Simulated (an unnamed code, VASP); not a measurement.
# One calculation of MgO2, two programs

The input INCAR:

```
SYSTEM = MgO2
  PREC = Accurate
  ENCUT = 500
  EDIFF = 1E-6
  ISMEAR = -1
  SIGMA = 0.05
  LREAL = .False.
  LASPH = .True.
  NELM = 60
  ALGO = Fast
  ISIF = 2
  LWAVE = .False.
  LCHARG = .False.
  GGA = PE
```

Contents of KPOINTS:

```
Automatic mesh
0
Gamma
  6 6 6
  0 0 0
```

File POSCAR:

```
MgO2
1.0
    4.8286124700      0.0000000000      0.0000000000
    0.0000000000      4.8286124700      0.0000000000
    0.0000000000      0.0000000000      4.8286124700
Mg O
4 8
Direct
    0.0000000000      0.0000000000      0.0000000000
    0.5000000000      0.0000000000      0.5000000000
    0.5000000000      0.5000000000      0.0000000000
    0.0000000000      0.5000000000      0.5000000000
    0.5894244400      0.9105755600      0.0894244400
    0.9105755600      0.0894244400      0.5894244400
    0.0894244400      0.5894244400      0.9105755600
    0.4105755600      0.4105755600      0.4105755600
    0.5894244400      0.5894244400      0.5894244400
    0.9105755600      0.4105755600      0.0894244400
    0.0894244400      0.9105755600      0.4105755600
    0.4105755600      0.0894244400      0.9105755600
```

Contents of KPOINTS_OPT:

```
path GXMGRX,MR
10
line-mode
reciprocal
 0.0000000000  0.0000000000  0.0000000000  G
 0.0000000000  0.5000000000  0.0000000000  X

 0.0000000000  0.5000000000  0.0000000000  X
 0.5000000000  0.5000000000  0.0000000000  M

 0.5000000000  0.5000000000  0.0000000000  M
 0.0000000000  0.0000000000  0.0000000000  G

 0.0000000000  0.0000000000  0.0000000000  G
 0.5000000000  0.5000000000  0.5000000000  R

 0.5000000000  0.5000000000  0.5000000000  R
 0.0000000000  0.5000000000  0.0000000000  X

 0.5000000000  0.5000000000  0.0000000000  M
 0.5000000000  0.5000000000  0.5000000000  R
```

input.yaml

```yaml
crystal:
  lattice:
    - [4.82861247, 0.0, 0.0]
    - [0.0, 4.82861247, 0.0]
    - [0.0, 0.0, 4.82861247]
  atoms:
    - { symbol: Mg, position: [0.0, 0.0, 0.0] }
    - { symbol: Mg, position: [0.5, 0.0, 0.5] }
    - { symbol: Mg, position: [0.5, 0.5, 0.0] }
    - { symbol: Mg, position: [0.0, 0.5, 0.5] }
    - { symbol: O, position: [0.58942444, 0.91057556, 0.08942444] }
    - { symbol: O, position: [0.91057556, 0.08942444, 0.58942444] }
    - { symbol: O, position: [0.08942444, 0.58942444, 0.91057556] }
    - { symbol: O, position: [0.41057556, 0.41057556, 0.41057556] }
    - { symbol: O, position: [0.58942444, 0.58942444, 0.58942444] }
    - { symbol: O, position: [0.91057556, 0.41057556, 0.08942444] }
    - { symbol: O, position: [0.08942444, 0.91057556, 0.41057556] }
    - { symbol: O, position: [0.41057556, 0.08942444, 0.91057556] }
hamiltonian:
  xc: pbe
  pseudopotentials: { kind: paw }
kpoints:
  mp_grid: { grid: [6, 6, 6] }
  band_path:
    path:
      - [[0.0, 0.0, 0.0], [0.0, 0.5, 0.0], [0.5, 0.5, 0.0], [0.0, 0.0, 0.0], [0.5, 0.5, 0.5], [0.0, 0.5, 0.0]]
      - [[0.5, 0.5, 0.0], [0.5, 0.5, 0.5]]
    npoints: 10
scf:
  occupations: { method: fermi_dirac, width: 0.05 }
  n_extra_bands: 30
output:
  forces: true
  stress: true
  eigenvalues: true
  fatbands: false
```

The cell is a database's computed one.

Alike in both runs: task band structure; functional PBE; k mesh 6 × 6 × 6; occupations fermi-dirac, width 0.05 eV; no spin polarisation.

|  | VASP | unnamed code |
| --- | --- | --- |
| version | VASP 6.6.1 | unnamed code |
| potentials or method | VASP PAW PBE potentials, release 54 (Mg, O) | unnamed-code PAW |
| plane-wave cutoff (eV) | 500 | 420 |
| valence electrons in the cell | 56 | 88 |

|  | VASP | unnamed code | unnamed code less VASP |
| --- | --- | --- | --- |
| gap on the k mesh at the Fermi level (eV) | 3.95 | 3.98 | +0.029 |
| least direct gap on the mesh (eV) | 4.08 | 4.11 | +0.029 |
| gap along the band path (eV) | 3.94 | 3.97 | +0.032 |
| pressure (GPa) | 5.2 | 5.6 | +0.37 |
| rms of the force components (eV/Å) | 0.041 | 0.038 | -0.0024 |

Atom by atom the forces differ by 0.079 eV/Å (rms over components). The functional is the same, so the differences come from potentials, cutoffs and numerics. The two sets of potentials don't hold the same shells in valence.

Caveats: the pressure holds a Pulay correction of +0.9 GPa for the finite cutoff (unnamed code).

How long it took:

- unnamed code: 2 s of wall time on 4 threads of an AMD EPYC 9R45 (Zen 5), started by `dft run input.yaml --threads 4 --pin off --max-ram 11264MiB --backend cpu --events-out ev --progress --plain --runs-dir out`.

Each time is that of a single run on a shared host, so it is rough. A time includes anything else that the run computed. The unnamed code was a development build.
